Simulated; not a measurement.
# CoPdO2 (R-3m): a series of runs

One crystal, CoPdO2, is run at these levels: PBEsol; tasks: band structure, phonons, elastic constants.

Everything below comes from runs of the program. Logs are shortened: lines on timing, memory, paths and dates and some standing lists are left out, and cuts for length are marked.

### 1 The crystal as given

It takes space group R-3m (No. 166, trigonal). Conventional cell: a = 2.863 Å, b = 2.863 Å, c = 17.873 Å, α = 90.00°, β = 90.00°, γ = 120.00°. Pd (site symmetry -3m) is surrounded by 2 O at 2.01 Å. Around Co (site symmetry -3m) lie 6 O at 1.92 Å. O (site symmetry 3m) has 3 Co at 1.92 Å and 1 Pd at 2.01 Å as nearest neighbours.

The cell is a database's computed one.

### 2 Band structure, PBEsol, non-collinear spin, ferromagnetic start, spin-orbit coupling

Contents of input.yaml:

```yaml
crystal:
  lattice:
    - [1.4316899074, 0.8265865534, 5.9577715763]
    - [-1.4316899074, 0.8265865534, 5.9577715763]
    - [0.0, -1.6531731068, 5.9577715763]
  atoms:
    - { symbol: Pd, position: [0.0, 0.0, 0.0] }
    - { symbol: Co, position: [0.5, 0.5, 0.5], spin: 2.0, spin_axis: [1.414, 1.414, 0.0] }
    - { symbol: O, position: [0.112476, 0.112476, 0.112476] }
    - { symbol: O, position: [0.887524, 0.887524, 0.887524] }
hamiltonian:
  xc: pbesol
  pseudopotentials: { kind: paw_fr }
magnetization:
  noncollinear: true
  spin_orbit: true
kpoints:
  mp_grid: { grid: [11, 11, 11] }
  band_path:
    path:
      - [[0.0, 0.0, 0.0], [0.5, 0.0, 0.0], [0.5, 0.1794993571, -0.1794993571]]
      - [[0.8205006429, 0.5, 0.1794993571], [0.5, 0.5, 0.5], [0.0, 0.0, 0.0], [0.3397496785, 0.0, -0.3397496785]]
      - [[0.6602503215, 0.3397496785, 0.0], [0.5, 0.5, 0.0], [0.6602503215, 0.6602503215, 0.1794993571], [0.5, 0.5, 0.5]]
      - [[0.5, 0.0, 0.0], [0.8205006429, 0.3397496785, 0.3397496785]]
    npoints: 14
scf:
  occupations: { method: fermi_dirac, width: 0.05 }
  n_extra_bands: 10
output:
  forces: true
  stress: true
  eigenvalues: true
  fatbands: true
  write_density: true
  write_potential: true
  elf: true
  volumetric_format: npy
```

Potentials or basis: built-in PAW.

Command:

```bash
$ dft run input.yaml --threads 2 --pin off --max-ram 5632MiB --backend cpu --events-out ev --progress --plain --runs-dir out
```

Log:

```text
Warning: output.stress: scf.convergence.dr2_threshold = 1e-7 eV (the SCF's general default) is looser than the 4e-10 eV advised for a printed stress (1e-10 eV for each atom of the cell: 4). What an SCF threshold leaves in a stress goes as its square root, and in the free energy as the threshold itself, and one threshold admits the most on a small cell: of the crystals measured, under no hybrid functional and no lock of the moments, on runs that ended without the residual-converged pass, on stresses that held no estimate of that error, the worst erred by over 100 MPa in a component at 1e-7 eV an atom and by under 5 at 1e-10. Set scf.convergence.dr2_threshold to 4e-10 eV or tighter. The threshold is an SCF's pass mark: one that does not reach it within its budget of iterations ends unconverged, or closes short of it on a stop that the run arms, and scf.convergence.dr2_threshold's page says what that costs each kind of run
Warning: RAYON_NUM_THREADS=2 ignored (pool sized by the plan → 2); use --threads N
basis.fft_grid_basis auto: the FFT boxes are laid along the combinations [[1, -1, 0], [0, 1, 0], [0, -1, 1]] of the cell's own vectors, 2.863, 6.183 and 2.863 Å long. The dense box has 20×45×20 points. Along the cell's own vectors, as sized, it would have 45×45×45, 5.06 times as many. basis.fft_grid_basis: typed keeps the cell's own vectors: state it where this run's energies or levels are differenced outside the engine with another run's, or held beside a run that keeps those vectors. Those combinations have planes normal to reciprocal vector 3, as the cell's own vectors have. Each planar average written beside output.write_density, output.write_potential has a row for each plane of the box: 20. The volumetric files lie along those combinations, not along the cell's own vectors: a cube or XSF file states them, and fields.json those of NumPy files.
scf.n_extra_bands = 10 over 47 filled bands (N_el = 47.0): the run solves 57 bands
Engine: dft, aarch64-unknown-linux-gnu
Pseudopotentials: kind: paw_fr
Pseudopotential: Pd, paw_fr, valence charge 18, recommended cutoff 420 eV (normal), Pd.paw#standard-fr
Pseudopotential: Co, paw_fr, valence charge 17, recommended cutoff 420 eV (normal), Co.paw#standard-fr
Pseudopotential: O, paw_fr, valence charge 6, recommended cutoff 420 eV (normal), O.paw#standard-fr
Functional definition: PBEsol
  exchange = pbesol_x
  correlation = pbesol_c
Crystal: 4 atoms, lattice volume = 42.303 Å³
Basis set: ecut = 420 eV, 829 PW (Γ), FFT grids on a1−a2, a2, −a2+a3, exchange–correlation on 40×90×40 points (8 copies of the dense FFT grid, shifted against one another)
Bands: 57, of which v1, the nominal top of the filled ones, is band 47 counted from 1 (46 counted from 0)
Symmetry: 2 space group operations
Magnetic group: BNS 2.4 (UNI 4), of the structure as read, at distance tolerance 3.5e-5 Å
k-points: 666 of 1331
Projection manifold: j_resolved (fully-relativistic pseudo-atomic orbitals)
Non-local potential: Pd, projectors of the file, l = 0: 2, l = 1: 4, l = 2: 4, l = 3: 2
Non-local potential: Co, projectors of the file, l = 0: 3, l = 1: 4, l = 2: 6, l = 3: 2
Non-local potential: O, projectors of the file, l = 0: 2, l = 1: 4, l = 2: 2
PAW form: soft (Blöchl's): semilocal exchange-correlation on the pseudo side does not see the compensation charge
PAW frozen core: Pd, regenerated for the run's functional, and the local potential with it (the file was generated under x = pbe(κ = 0.804, μ = 0.2195149727645171), c = pbe(β = 0.06672455060314922))
PAW frozen core: Co, regenerated for the run's functional, and the local potential with it (the file was generated under x = pbe(κ = 0.804, μ = 0.2195149727645171), c = pbe(β = 0.06672455060314922))
PAW frozen core: O, regenerated for the run's functional, and the local potential with it (the file was generated under x = pbe(κ = 0.804, μ = 0.2195149727645171), c = pbe(β = 0.06672455060314922))
PAW one-centre angular grid: Pd, 590 points (default); XC on 64 Gauss nodes
PAW one-centre angular grid: Co, 590 points (default); XC on 64 Gauss nodes
PAW one-centre angular grid: O, 110 points (default); XC on 64 Gauss nodes
Initial density: superposition of atomic densities (chi_scale 0.1, normalization cell, long waves kept (reshape's long-wave potential 0.33 eV rms))
Starting moments: Σ|m| = 2 μB on 1 of 4 sites
Initial wavefunctions: pseudopotential atomic-orbital guess
Functional: x = pbesol(κ = 0.804, μ = 0.12345679012345678), c = pbesol(β = 0.046)
SCF iter   1: F=—  HF=-13130.177896 eV  |F-HF|=—  |Δ(HF+E_count)|=         —  Δρ=5.40e-1  dr2=1.88e2  dr2_m=5.10e0  ethr=3.10e-3  |M|=3.52e-1 ∫|m|=5.37e-1 μB  |m|>n=0.0e0 m-floor=0.0e0 τ_xc=8.4e-16 mc-row=0.0e0  β_m=0.30  ⟨swp⟩=8.8  Hψ=192618  notcnv=0  defer=262
preconditioner: auto → Kerker (q_TF=auto, 2.777 Å⁻¹)  [metal: Δε(μ)=0.000 eV  Ē_g=10.375 eV  σ=0.050 eV  W_gap=0.00  n_scr=16 (ndim 8)  ℏωp=31.8 eV  f_vac=0.000  D(μ)=3.24/eV (n_scr^D=36)]
spin=Noncollinear: Kerker preconditioning applied to the charge; magnetization (m_x, m_y, m_z) channels mix plain (no charge-response kernel on spin).
SCF iter   2: F=—  HF=-13127.069214 eV  |F-HF|=—  |Δ(HF+E_count)|=    3.11e0  Δρ=4.03e-1  dr2=5.26e1  dr2_m=1.25e-1  ethr=3.10e-3  |M|=1.18e0 ∫|m|=1.29e0 μB  |m|>n=0.0e0 m-floor=0.0e0 τ_xc=6.2e-5 mc-row=0.0e0  β_m=0.30  ⟨swp⟩=4.0  Hψ=94101  notcnv=0  defer=1258
[... 15 lines left out ...]
SCF iter  16: F=—  HF=-13122.081385 eV  |F-HF|=—  |Δ(HF+E_count)|=   1.24e-6  Δρ=1.89e-5  dr2=1.18e-7  dr2_m=3.58e-8  ethr=2.38e-8  |M|=6.87e-5 ∫|m|=3.26e-4 μB  |m|>n=0.0e0 m-floor=0.0e0 τ_xc=1.9e-9 mc-row=0.0e0  β_m=0.96  ⟨swp⟩=2.0  Hψ=41239  notcnv=0  defer=1571
SCF iter  17: F=—  HF=-13122.081386 eV  |F-HF|=—  |Δ(HF+E_count)|=   1.59e-7  Δρ=4.44e-5  dr2=7.83e-7  dr2_m=9.20e-9  ethr=2.13e-10  |M|=3.01e-5 ∫|m|=1.58e-4 μB  |m|>n=0.0e0 m-floor=0.0e0 τ_xc=9.7e-10 mc-row=0.0e0  β_m=0.96  ⟨swp⟩=15.9  Hψ=261773  notcnv=0
SCF iter  18: F=—  HF=-13122.081386 eV  |F-HF|=—  |Δ(HF+E_count)|=   3.82e-8  Δρ=2.17e-6  dr2=1.45e-9  dr2_m=1.00e-9  ethr=2.13e-10  |M|=6.29e-6 ∫|m|=4.61e-5 μB  |m|>n=0.0e0 m-floor=0.0e0 τ_xc=1.1e-10 mc-row=0.0e0  β_m=0.98  ⟨swp⟩=6.0  Hψ=226446  notcnv=0
SCF iter  19: F=-13122.081386 eV  HF=-13122.081386 eV  |F-HF|=1.82e-11  |Δ(HF+E_count)|=   1.40e-9  Δρ=4.68e-7  dr2=2.32e-11  dr2_m=4.28e-11  ethr=3.08e-12  |M|=9.83e-7 ∫|m|=9.72e-6 μB  |m|>n=0.0e0 m-floor=0.0e0 τ_xc=9.9e-13 mc-row=0.0e0  ⟨swp⟩=6.2  Hψ=185109  notcnv=0
WARN: the starting moments were not kept: the SCF closed with an absolute magnetisation of 9.7e-6 μB, where they sum to 2 μB in size (1 site). That is at most 0.1 of that sum. Measured as dr2_m measures the in/out step, that magnetisation stands 3.9e-11 eV from none, at or under the dr2_threshold of 1.0e-7 eV: it is no larger than a step whose dr2_m would equal this threshold. The system may hold no moment; this SCF shows only that its start led to no more than that. To try another start: raise the starting moments (crystal.atoms[].spin, magnetization.per_species, magnetization.initial_magnetization, or on a non-collinear deck that types none of these the spinor_matrix: blocks that start its atoms; where the total moment is fixed, keep their sum and leave initial_magnetization as it is; typed ones take the place of any that the run laid by itself, positive ones on a crystal's lanthanoids without a Hubbard term where scf.initial_density.shell_occupations: [] is typed) or, if the notice of its spin-set hold's release reads "site moments contracting" or "site moments show no strong build", lengthen the hold (scf.mixing.spin_hold: { on: { confirm: 4 } }). Each may lead to a state that holds a moment. A second SCF, from the converged charge density, with the starting moments and any scf.initial_density.shell_occupations laid on it anew, would have followed, and was not run: the deck does not ask for one (magnetization.retry_lost_moments is false, the default). To let it run, set magnetization.retry_lost_moments: true and run the deck again, where that key's refused combinations let it; where memory then withholds it, that run's warning says so.
SCF 1 converged in 19 iterations: F = -13122.081386 eV  dr2 = 2.32e-11
NSCF: frozen V_eff on 130 k-points
SCF converged after 19 iterations
Magnetization: |M| = 0.0000 μB,  M = (+0.0000, +0.0000, -0.0000) μB
Absolute magnetization: 0.0000 μB (∫|m|, with the PAW one-centre terms)
  site 0: m = (-0.0000, -0.0000, -0.0000) μB, |m| = 0.0000 μB  (R = 0.83 Å)
  site 1: m = (-0.0000, -0.0000, +0.0000) μB, |m| = 0.0000 μB  (R = 0.79 Å)
  site 2: m = (+0.0000, +0.0000, -0.0000) μB, |m| = 0.0000 μB  (R = 0.79 Å)
  site 3: m = (+0.0000, +0.0000, -0.0000) μB, |m| = 0.0000 μB  (R = 0.79 Å)
Free energy (F): -13122.081386 eV
Harris-Foulkes:  -13122.081386 eV  (|F-HF|=1.82e-11)
Internal energy: -13122.078688 eV  (E = F + TS)
E sigma→0 (E₀):  -13122.080037 eV
Entropy (-TS):   -0.002698 eV (-0.674 meV/atom)
Fermi energy:    13.999040 eV
--- Per-component energies (eV) ---
  E_band       = -520.493519
  E_kinetic    = 1308.657144
  E_local      = -6088.526829  (includes V_loc(G=0)·N_el)
  E_nonlocal   = 771.097237
  E_hartree    = 2483.462825
  E_xc         = -467.842224
  E_vxc        = -598.419816  (∫ρ·V_xc dr)
  E_paw        = -5469.865264  (= ΣΔE_a)
  E_vpaw       = -880.231878  (= ΣTr[D̂ρ^β])
  E_aug_tail   = 0.004947  (compensation charges beyond the density's cutoff)
  E_ewald      = -5659.630956
  E_core_change = 0.564432  (= ΣΔE_core)
  E_smearing   = -0.002698  (= −TS)
  E_closure    = 0.000000  (closes the sum)
  Σ components = -13122.081386   (vs F -13122.081386, Δ=0.00e0)
--- Forces (eV/Å), atoms counted from 1 ---
  atom   1  Pd     0.00000000     0.00000000     0.00000000
  atom   2  Co     0.00000000     0.00000000     0.00000000
  atom   3  O      0.00000026     0.00000011     0.23466088
  atom   4  O     -0.00000026    -0.00000011    -0.23466088
  max |Σ_I F_I| component: 0.00e0 eV/Å
--- Stress (GPa, compression-positive) ---
       -9.821693      -0.000006      -0.000005
       -0.000006      -9.821689      -0.000001
       -0.000004      -0.000001     -11.796666
  P = ⅓ Tr σ = -10.4800 GPa (-104.800 kbar)
--- Band table (eV; the first three rows and the last of 666) ---
  k-point 0: bands = ["-81.0152", "-81.0151", "-70.2146", "-70.2146", "-45.6688", "-45.6688", "-43.8396", "-43.8396", "-43.8001", "-43.8001", "-39.0416", "-39.0416", "-34.7155", "-34.7155", "-34.2727", "-34.2727", "-6.6730", "-6.6730", "-4.7945", "-4.7945", "5.6386", "5.6386", "8.0831", "8.0831", "8.0918", "8.0918", "9.1263", "9.1263", "10.2277", "10.2277", "11.3025", "11.3025", "11.3411", "11.3411", "11.4216", "11.4216", "11.8244", "11.8244", "12.4261", "12.4261", "12.5224", "12.5224", "12.6481", "12.6481", "12.7847", "12.7847", "13.2080", "13.2080", "16.1142", "16.1142", "16.1328", "16.1328", "16.8946", "16.8946", "20.3097", "20.3097", "23.1427"]
  k-point 1: bands = ["-81.0146", "-81.0146", "-70.2130", "-70.2130", "-45.6706", "-45.6706", "-43.8431", "-43.8431", "-43.8005", "-43.8005", "-39.0457", "-39.0457", "-34.7185", "-34.7185", "-34.2838", "-34.2838", "-6.5793", "-6.5793", "-4.7887", "-4.7886", "5.7429", "5.7429", "7.8598", "7.8598", "8.1354", "8.1354", "9.2771", "9.2771", "10.4293", "10.4293", "10.8472", "10.8472", "11.0368", "11.0368", "11.4400", "11.4400", "11.8970", "11.8970", "12.3371", "12.3371", "12.5259", "12.5259", "12.7889", "12.7889", "12.9319", "12.9319", "13.2426", "13.2426", "15.9173", "15.9173", "16.0521", "16.0521", "17.0384", "17.0384", "20.7200", "20.7200", "23.3626"]
  k-point 2: bands = ["-81.0133", "-81.0133", "-70.2086", "-70.2086", "-45.6755", "-45.6755", "-43.8527", "-43.8527", "-43.8016", "-43.8015", "-39.0568", "-39.0568", "-34.7270", "-34.7270", "-34.3129", "-34.3129", "-6.3162", "-6.3162", "-4.7766", "-4.7765", "6.0261", "6.0261", "7.4406", "7.4406", "8.2648", "8.2648", "9.2893", "9.2893", "10.1965", "10.1965", "10.5344", "10.5344", "10.7380", "10.7380", "11.4186", "11.4186", "12.0580", "12.0580", "12.2248", "12.2248", "12.5091", "12.5091", "12.9135", "12.9135", "13.2671", "13.2671", "13.3705", "13.3705", "15.5162", "15.5162", "15.8822", "15.8822", "17.3245", "17.3245", "21.7015", "21.7015", "23.9609"]
  k-point 665: bands = ["-81.0091", "-81.0091", "-70.1945", "-70.1945", "-45.6915", "-45.6915", "-43.8845", "-43.8845", "-43.8034", "-43.8034", "-39.0934", "-39.0934", "-34.7585", "-34.7585", "-34.4007", "-34.4007", "-5.1763", "-5.1763", "-4.9302", "-4.9302", "6.3964", "6.3964", "6.8048", "6.8048", "8.3212", "8.3212", "8.7071", "8.7071", "8.8983", "8.8983", "9.5052", "9.5052", "9.9729", "9.9729", "11.8958", "11.8958", "12.6640", "12.6640", "12.7758", "12.7758", "13.2107", "13.2107", "13.4140", "13.4140", "13.7322", "13.7322", "14.6794", "14.6794", "15.4416", "15.4416", "15.7002", "15.7002", "17.4250", "17.4250", "22.4582", "22.4582", "24.4558"]
```

Wall time 12 min (2 threads of Arm Neoverse V1, shared host); peak memory 2.3 GiB.

Results:

| Quantity | Value |
| --- | --- |
| Free energy | -13122.0814 eV |
| Pressure | -10.5 GPa |
| Largest force | 0.235 eV/Å |
| Band gap on the k mesh | none (metal or under the smearing width) |
| Net moment | 0.00 μB per cell |
| Absolute moment | 0.00 μB per cell |

Forces on the atoms (eV/Å):
```
Pd   0.000  0.000  0.000
Co   0.000  0.000  0.000
O    0.000  0.000  0.235
O    0.000  0.000 -0.235
```

Stress tensor (GPa, compression positive):
```
 -9.82   0.00   0.00
  0.00  -9.82   0.00
  0.00   0.00 -11.80
```

Levels at the corners of the path, in eV from the Fermi level:
| point | band 42 | band 43 | band 44 | band 45 | band 46 | band 47 | band 48 | band 49 | band 50 | band 51 |
| --- | --- | --- | --- | --- | --- | --- | --- | --- | --- | --- |
| Γ | -1.48 | -1.35 | -1.35 | -1.21 | -1.21 | -0.79 | -0.79 | 2.12 | 2.12 | 2.13 |
| L | -0.83 | -0.56 | -0.56 | -0.21 | -0.21 | 0.89 | 0.89 | 1.35 | 1.35 | 1.70 |
| B1 | -1.08 | -0.96 | -0.96 | -0.51 | -0.51 | 0.56 | 0.56 | 1.36 | 1.36 | 1.76 |
| B | -1.08 | -0.96 | -0.96 | -0.51 | -0.51 | 0.56 | 0.56 | 1.36 | 1.36 | 1.76 |
| Z | -1.39 | -0.73 | -0.73 | -0.53 | -0.53 | -0.34 | -0.34 | 1.81 | 1.81 | 1.85 |
| Γ | -1.48 | -1.35 | -1.35 | -1.21 | -1.21 | -0.79 | -0.79 | 2.12 | 2.12 | 2.13 |
| X | -1.08 | -0.96 | -0.96 | -0.49 | -0.49 | 0.54 | 0.54 | 1.37 | 1.37 | 1.73 |
| Q | -1.08 | -0.96 | -0.96 | -0.49 | -0.49 | 0.54 | 0.54 | 1.37 | 1.37 | 1.73 |
| F | -0.82 | -0.62 | -0.62 | -0.22 | -0.22 | 0.24 | 0.24 | 2.00 | 2.00 | 2.12 |
| P1 | -0.83 | -0.62 | -0.62 | -0.23 | -0.23 | 0.34 | 0.34 | 1.91 | 1.91 | 1.99 |
| Z | -1.39 | -0.73 | -0.73 | -0.53 | -0.53 | -0.34 | -0.34 | 1.81 | 1.81 | 1.85 |
| L | -0.83 | -0.56 | -0.56 | -0.21 | -0.21 | 0.89 | 0.89 | 1.35 | 1.35 | 1.70 |
| P | -0.83 | -0.62 | -0.62 | -0.23 | -0.23 | 0.34 | 0.34 | 1.91 | 1.91 | 1.99 |

Moments on the atoms (μB; x, y, z):
```
Pd  0.00 0.00 0.00
Co  0.00 0.00 0.00
O   0.00 0.00 0.00
O   0.00 0.00 0.00
```

Caveat: the pressure holds a Pulay correction of +0.7 GPa for the finite cutoff; semilocal functionals often make such compounds metallic where correlation or magnetic order opens a gap, which also shifts bond lengths; the PAW data sets come from PBE, with cores solved anew for the run's functional, which leaves a small shift of forces and pressure; the starting moments weren't kept; the thresholds are loose for stress. With open d or f shells a metallic result of PBEsol can be an artefact of self-interaction; +U or a hybrid may open a gap.

(Part 1 of 2 ends here.)
